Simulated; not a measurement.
# LaCoAsO (P4/nmm): seeking the equilibrium cell, part 2 of 4

Aim: the volume at which the pressure of LaCoAsO (P4/nmm) vanishes.

DFT PBE+U (U_eff = 3.3 eV on Co 3d), scalar-relativistic, plane waves, PAW.

### 3 The same volume, run 2

File input.yaml:

```yaml
crystal:
  lattice:
    - [4.105177, 0.0, 0.0]
    - [0.0, 4.105177, 0.0]
    - [0.0, 0.0, 8.240372]
  atoms:
    - { symbol: La, position: [0.0, 0.5, 0.852609] }
    - { symbol: La, position: [0.5, 0.0, 0.147391] }
    - { symbol: Co, position: [0.0, 0.0, 0.5], spin: 3.0 }
    - { symbol: Co, position: [0.5, 0.5, 0.5], spin: 3.0 }
    - { symbol: As, position: [0.0, 0.5, 0.36918] }
    - { symbol: As, position: [0.5, 0.0, 0.63082] }
    - { symbol: O, position: [0.0, 0.0, 0.0] }
    - { symbol: O, position: [0.5, 0.5, 0.0] }
basis:
  ecutwfc: 420
  ecutrho_ratio: 4
kpoints:
  mp_grid: { grid: [6, 6, 4] }
hamiltonian:
  xc: pbe
  hubbard: { sites: [{ species: Co, l: d, u_eff: 3.3 }] }
scf:
  occupations: { method: gaussian, width: 0.05 }
  lower_state_search: "off"
output:
  forces: true
  stress: true
  eigenvalues: true
  populations: true
  hubbard: { sites: [{ species: La, l: f }, { species: Co, l: d }] }
magnetization:
  spin_polarized: true
checkpoint:
  read: start.run
  write: ck
  compress: false
  write_wavefunctions: false
  write_every: 100000
```

start.run holds the state that an earlier run reached from these same starting moments.

On the command line:

```sh
dft run input.yaml --threads 8 --pin off --max-ram 22528MiB --backend cpu --events-out ev --progress --plain --runs-dir out
```

Standard output:

```text
Warning: RAYON_NUM_THREADS=8 ignored (pool sized by the plan → 8); use --threads N
La: projections on atomic orbitals take those of the free atom [Kr 4d10] 4f0 5s2 5p6 5d1 6s2, of charge +0.00 (hamiltonian.pseudopotentials.projection_atoms); the dataset's partial waves leave at most 1.9e-5 of an orbital's norm unspanned inside its sphere
Co: projections on atomic orbitals take those of the free atom [Ne] 3s2 3p6 3d7 4s2, of charge +0.00 (hamiltonian.pseudopotentials.projection_atoms); the dataset's partial waves leave at most 1.4e-6 of an orbital's norm unspanned inside its sphere
As: projections on atomic orbitals take those of the free atom [Ar] 3d10 4s2 4p3, of charge +0.00 (hamiltonian.pseudopotentials.projection_atoms); the dataset's partial waves leave at most 1.7e-6 of an orbital's norm unspanned inside its sphere
O: projections on atomic orbitals take those of the free atom [He] 2s2 2p4, of charge +0.00 (hamiltonian.pseudopotentials.projection_atoms); the dataset's partial waves leave at most 1.9e-8 of an orbital's norm unspanned inside its sphere
Engine: dft, aarch64-unknown-linux-gnu
Pseudopotentials: kind: paw
Pseudopotential: La, paw, valence charge 11, recommended cutoff 420 eV (normal), La.paw
Pseudopotential: Co, paw, valence charge 17, recommended cutoff 420 eV (normal), Co.paw
Pseudopotential: As, paw, valence charge 15, recommended cutoff 420 eV (normal), As.paw
Pseudopotential: O, paw, valence charge 6, recommended cutoff 420 eV (normal), O.paw
Functional definition: PBE
  parameter kappa = 0.804
  parameter beta = 0.06672455060314922
  exchange = pbe_x(kappa = kappa, mu = beta*pi^2/3)
  correlation = pbe_c(beta = beta)
Crystal: 8 atoms, lattice volume = 138.871 Å³
Basis set: ecut = 420 eV, 2731 PW (Γ), exchange–correlation on 60×60×120 points (8 copies of the dense FFT grid, shifted against one another)
Bands: 63, of which v1, the nominal top of the filled ones, is band 49 counted from 1 (48 counted from 0)
Symmetry: 16 space group operations
Space group: P4/nmm (ITA 129), of the structure as read, at distance tolerance 5.2e-5 Å
Magnetic group: BNS 129.411 (UNI 1071), of the structure as read, at distance tolerance 5.2e-5 Å
k-points: 30 of 144
Non-local potential: La, projectors of the file, l = 0: 3, l = 1: 2, l = 2: 2, l = 3: 3
Non-local potential: Co, projectors of the file, l = 0: 3, l = 1: 2, l = 2: 3, l = 3: 1
Non-local potential: As, projectors of the file, l = 0: 2, l = 1: 2, l = 2: 3, l = 3: 1
Non-local potential: O, projectors of the file, l = 0: 2, l = 1: 2, l = 2: 1
PAW form: soft (Blöchl's): semilocal exchange-correlation on the pseudo side does not see the compensation charge
PAW one-centre angular grid: La, 590 points (default); XC on 64 Gauss nodes
PAW one-centre angular grid: Co, 590 points (default); XC on 64 Gauss nodes
PAW one-centre angular grid: As, 590 points (default); XC on 64 Gauss nodes
PAW one-centre angular grid: O, 110 points (default); XC on 64 Gauss nodes
Initial density: read from a saved state, or passed on in memory by an earlier SCF of this step, an earlier step, the calling program or the single point that the run made first
Starting moments: Σ|m| = 6 μB on 2 of 8 sites; this step starts from the density that it was given
Initial wavefunctions: pseudopotential atomic-orbital guess
Functional: x = pbe(κ = 0.804, μ = 0.2195149727645171), c = pbe(β = 0.06672455060314922)
iter 1 solved again at ethr=5.53e-6 eV; its pass at ethr=3.10e-3 eV (dr2=5.42e-3 eV) is discarded
SCF iter   1: F=—  HF=-33604.752925 eV  |F-HF|=—  |Δ(HF+E_count)|=         —  Δρ=2.20e-3 (↑1.70e-3 ↓2.20e-3)  dr2=4.95e-3  dr2_m=4.08e-3  M=1.441 μB ∫|m|=1.778 μB  β_m=0.30  ethr=5.53e-6  ⟨swp⟩=2.8  Hψ=21981  notcnv=0
preconditioner: auto → Kerker (q_TF=auto, 2.574 Å⁻¹)  [metal: Δε(μ)=0.042 eV  Ē_g=9.657 eV  σ=0.050 eV  W_gap=0.44  n_scr=38 (ndim 8)  ℏωp=24.0 eV  f_vac=0.001  D(μ)=0.98/eV (n_scr^D=2)]
spin=Collinear: Kerker preconditioning applied to the charge; magnetization (m = ρ↑ − ρ↓) channel mixes plain (no charge-response kernel on spin).
SCF iter   2: F=—  HF=-33604.754905 eV  |F-HF|=—  |Δ(HF+E_count)|=   1.98e-3  Δρ=1.73e-3 (↑1.73e-3 ↓1.08e-3)  dr2=1.43e-3  dr2_m=2.38e-3  M=1.440 μB ∫|m|=1.775 μB  β_m=0.57  ethr=5.05e-6  ⟨swp⟩=2.0  Hψ=4313  notcnv=0
SCF iter   3: F=—  HF=-33604.758183 eV  |F-HF|=—  |Δ(HF+E_count)|=   3.28e-3  Δρ=1.92e-3 (↑8.64e-4 ↓1.92e-3)  dr2=8.59e-3  dr2_m=7.31e-4  M=1.430 μB ∫|m|=1.761 μB  β_m=0.55  ethr=1.46e-6  ⟨swp⟩=2.0  Hψ=6945  notcnv=0
SCF iter   4: F=—  HF=-33604.758306 eV  |F-HF|=—  |Δ(HF+E_count)|=   1.23e-4  Δρ=2.72e-4 (↑2.72e-4 ↓1.74e-4)  dr2=2.86e-4  dr2_m=4.10e-5  M=1.424 μB ∫|m|=1.753 μB  β_m=0.78  ethr=1.46e-6  ⟨swp⟩=2.0  Hψ=6944  notcnv=0
SCF iter   5: F=—  HF=-33604.758343 eV  |F-HF|=—  |Δ(HF+E_count)|=   3.72e-5  Δρ=1.45e-4 (↑1.45e-4 ↓1.35e-4)  dr2=1.48e-4  dr2_m=1.93e-6  M=1.423 μB ∫|m|=1.745 μB  β_m=0.77  ethr=2.92e-7  ⟨swp⟩=2.0  Hψ=5087  notcnv=0
SCF iter   6: F=—  HF=-33604.758339 eV  |F-HF|=—  |Δ(HF+E_count)|=   4.36e-6  Δρ=1.35e-4 (↑1.31e-4 ↓1.35e-4)  dr2=1.32e-4  dr2_m=4.56e-7  M=1.423 μB ∫|m|=1.744 μB  β_m=0.71  ethr=1.51e-7  ⟨swp⟩=2.0  Hψ=4906  notcnv=0
SCF iter   7: F=—  HF=-33604.758334 eV  |F-HF|=—  |Δ(HF+E_count)|=   5.16e-6  Δρ=7.69e-5 (↑7.69e-5 ↓7.42e-5)  dr2=4.75e-5  dr2_m=3.20e-7  M=1.423 μB ∫|m|=1.744 μB  β_m=0.74  ethr=1.35e-7  ⟨swp⟩=1.6  Hψ=3866  notcnv=0
SCF iter   8: F=—  HF=-33604.758324 eV  |F-HF|=—  |Δ(HF+E_count)|=   9.18e-6  Δρ=4.35e-5 (↑1.94e-5 ↓4.35e-5)  dr2=3.82e-6  dr2_m=2.61e-7  M=1.423 μB ∫|m|=1.744 μB  β_m=0.87  ethr=4.85e-8  ⟨swp⟩=2.0  Hψ=6092  notcnv=0
SCF iter   9: F=—  HF=-33604.758325 eV  |F-HF|=—  |Δ(HF+E_count)|=   3.95e-8  Δρ=1.17e-5 (↑3.93e-6 ↓1.17e-5)  dr2=2.70e-7  dr2_m=3.20e-8  M=1.423 μB ∫|m|=1.744 μB  β_m=0.77  ethr=3.90e-9  ⟨swp⟩=2.1  Hψ=5699  notcnv=0
SCF iter  10: F=—  HF=-33604.758324 eV  |F-HF|=—  |Δ(HF+E_count)|=   8.48e-8  Δρ=9.98e-6 (↑9.98e-6 ↓6.73e-6)  dr2=3.23e-7  dr2_m=5.94e-9  M=1.423 μB ∫|m|=1.745 μB  β_m=0.89  ethr=1.02e-10  ⟨swp⟩=6.4  Hψ=15582  notcnv=0
SCF iter  11: F=—  HF=-33604.758324 eV  |F-HF|=—  |Δ(HF+E_count)|=   1.24e-8  Δρ=7.19e-6 (↑7.19e-6 ↓5.86e-6)  dr2=1.91e-7  dr2_m=1.13e-9  M=1.423 μB ∫|m|=1.745 μB  β_m=0.83  ethr=2.76e-10  ⟨swp⟩=2.0  Hψ=4593  notcnv=0
SCF iter  12: F=-33604.758324 eV  HF=-33604.758324 eV  |F-HF|=6.78e-8  |Δ(HF+E_count)|=   1.31e-8  Δρ=5.00e-6 (↑3.20e-6 ↓5.00e-6)  dr2=6.90e-8  dr2_m=1.37e-9  M=1.423 μB ∫|m|=1.745 μB  ethr=1.02e-10  ⟨swp⟩=2.1  Hψ=13624  notcnv=0
SCF 1 converged in 12 iterations: F = -33604.758324 eV  dr2 = 6.90e-8
SCF converged after 12 iterations
Magnetization: 1.4232 μB (49.7116 up, 48.2884 down)
Absolute magnetization: 1.7462 μB (∫|ρ↑−ρ↓|, with the PAW one-centre terms)
Spin contamination: 0.1002 ħ² per cell (⟨S²⟩ above its minimum at these occupations)
Per-site moments (μB) at R_I (Å): [(-0.0008315778893238508, 0.9838161712987195), (-0.0008315778893237729, 0.9838161712987195), (0.7730515977447604, 0.9563610636176068), (0.7730515977447602, 0.9563610636176068), (-0.01688980338110653, 0.9563610636176068), (-0.016889803381106353, 0.956361063617607), (-0.002226717315158983, 0.9838161712987195), (-0.002226717315158907, 0.9838161712987195)]
Free energy (F): -33604.758324 eV
Harris-Foulkes:  -33604.758324 eV  (|F-HF|=6.78e-8)
Internal energy: -33604.756845 eV  (E = F + TS)
E sigma→0 (E₀):  -33604.757585 eV
Entropy (-TS):   -0.001479 eV (-0.185 meV/atom)
Fermi energy:    12.649876 eV
--- Per-component energies (eV) ---
  E_band       = -1067.913323
  E_kinetic    = 1857.199839
  E_local      = -15362.901119  (includes V_loc(G=0)·N_el)
  E_nonlocal   = -125.306877
  E_hartree    = 7187.429545
  E_xc         = -904.960473
  E_vxc        = -1055.480762  (∫ρ·V_xc dr)
  E_hubbard    = 4.375400  (on-site DFT+U / exact-exchange correction)
  E_vhub       = -17.853660  (the Hubbard potential's part of the band-sum identity)
  E_paw        = -17865.279363  (= ΣΔE_a)
  E_vpaw       = -738.467390  (= ΣTr[D̂ρ^β])
  E_aug_tail   = 0.005075  (compensation charges beyond the density's cutoff)
  E_ewald      = -8395.318873
  E_smearing   = -0.001479  (= −TS)
  E_closure    = 0.000000  (closes the sum)
  Σ components = -33604.758324   (vs F -33604.758324, Δ=0.00e0)
--- Forces (eV/Å), atoms counted from 1 ---
  atom   1  La     0.00000000     0.00000000     0.02257292
  atom   2  La     0.00000000     0.00000000    -0.02257292
  atom   3  Co     0.00000000     0.00000000    -0.00000000
  atom   4  Co     0.00000000     0.00000000    -0.00000000
  atom   5  As     0.00000000     0.00000000    -0.09635011
  atom   6  As     0.00000000     0.00000000     0.09635011
  atom   7  O      0.00000000     0.00000000     0.00000000
  atom   8  O      0.00000000     0.00000000     0.00000000
  max |Σ_I F_I| component: 2.78e-17 eV/Å
--- Stress (GPa, compression-positive) ---
        1.344192       0.000000       0.000000
        0.000000       1.344192       0.000000
        0.000000       0.000000       0.624715
  P = ⅓ Tr σ = 1.1044 GPa (11.044 kbar)
--- Band table (eV; the first three rows and the last of 60) ---
  k-point 0 ↑: bands = ["-81.5246", "-81.5194", "-45.2070", "-45.2070", "-45.1756", "-45.1756", "-44.1907", "-44.1840", "-22.7350", "-22.7350", "-22.7327", "-22.7327", "-22.7305", "-22.7285", "-22.7277", "-22.7268", "-22.7140", "-22.7102", "-19.4034", "-19.1963", "-6.4909", "-5.2768", "-3.2913", "-3.2913", "-2.8913", "-2.8192", "-2.8192", "-1.7605", "0.6098", "1.9880", "7.6069", "8.1907", "8.3470", "8.3917", "8.3917", "8.4624", "8.8190", "8.8190", "8.9963", "9.5709", "9.5709", "9.8131", "9.8131", "10.5638", "10.8431", "11.1084", "11.6672", "11.6672", "11.8627", "14.4239", "14.4880", "14.8704", "14.8704", "14.8869", "15.2953", "15.3903", "15.5304", "15.5304", "15.5739", "15.5739", "15.6259", "15.6684", "15.7459"]
[... 3 lines left out ...]
Occupation matrices written to <dir>
--- Löwdin populations: 8 sites ---
  site symbol       q [e]    m [muB]
     0     La     10.3039    -0.0062
     1     La     10.3039    -0.0062
     2     Co     16.6220     0.7697
     3     Co     16.6220     0.7697
     4     As     15.3286    -0.0227
     5     As     15.3286    -0.0227
     6      O      6.4986    -0.0023
     7      O      6.4986    -0.0023
  spilling = 0.005039 (of n_electrons = 98.000000)
--- Occupation matrices: 4 shells (run DFT+U table (all-electron-ortho-atomic); ε = 4.09e-3) ---
  La0 f_4F: site group C4v (4mm)
  La0 f_4F up     Tr n = 0.1319  λ = 0.014 0.014 0.015 0.018 0.020 0.020 0.031  [6× z3 0.17 E(0.67) | z(x2-y2) 1.00 B1(1.00)]
  La0 f_4F dn     Tr n = 0.1348  λ = 0.015 0.015 0.016 0.017 0.020 0.020 0.032  [6× z3 0.17 E(0.67) | z(x2-y2) 1.00 B1(1.00)]
  La1 f_4F: site group C4v (4mm)
  La1 f_4F up     Tr n = 0.1319  λ = 0.014 0.014 0.015 0.018 0.020 0.020 0.031  [6× z3 0.17 E(0.67) | z(x2-y2) 1.00 B1(1.00)]
  La1 f_4F dn     Tr n = 0.1348  λ = 0.015 0.015 0.016 0.017 0.020 0.020 0.032  [6× z3 0.17 E(0.67) | z(x2-y2) 1.00 B1(1.00)]
  Co2 d_3D: site group D2d (-42m)
  Co2 d_3D up     Tr n = 4.4139  λ = 0.805 0.869 0.869 0.906 0.964  [x2-y2 1.00 B2(1.00) | 2× xz 0.50 E(1.00) | z2 1.00 A1(1.00) | xy 1.00 B1(1.00)]
  Co2 d_3D dn     Tr n = 3.6480  λ = 0.370 0.773 0.832 0.832 0.841  [xy 1.00 B1(1.00) | x2-y2 1.00 B2(1.00) | 2× xz 0.50 E(1.00) | z2 1.00 A1(1.00)]
  Co3 d_3D: site group D2d (-42m)
  Co3 d_3D up     Tr n = 4.4139  λ = 0.805 0.869 0.869 0.906 0.964  [x2-y2 1.00 B2(1.00) | 2× xz 0.50 E(1.00) | z2 1.00 A1(1.00) | xy 1.00 B1(1.00)]
  Co3 d_3D dn     Tr n = 3.6480  λ = 0.370 0.773 0.832 0.832 0.841  [xy 1.00 B1(1.00) | x2-y2 1.00 B2(1.00) | 2× xz 0.50 E(1.00) | z2 1.00 A1(1.00)]
  Tr n, λ and their labels are of the run-group-symmetrised matrices; stabiliser: 16 of 32 elements of G0×{1,Θ} (closed), max defect 2.2e-15 at τ = 8.7e-4
```

It took 8.8 s on 8 threads of Arm Neoverse V1, shared host; peak memory 1.2 GiB.

Read off: volume 17.359 Å³/atom, pressure 1.10 GPa, metallic, moments in the atoms' spheres Co 0.77 μB.

(Part 2 of 4 ends here.)
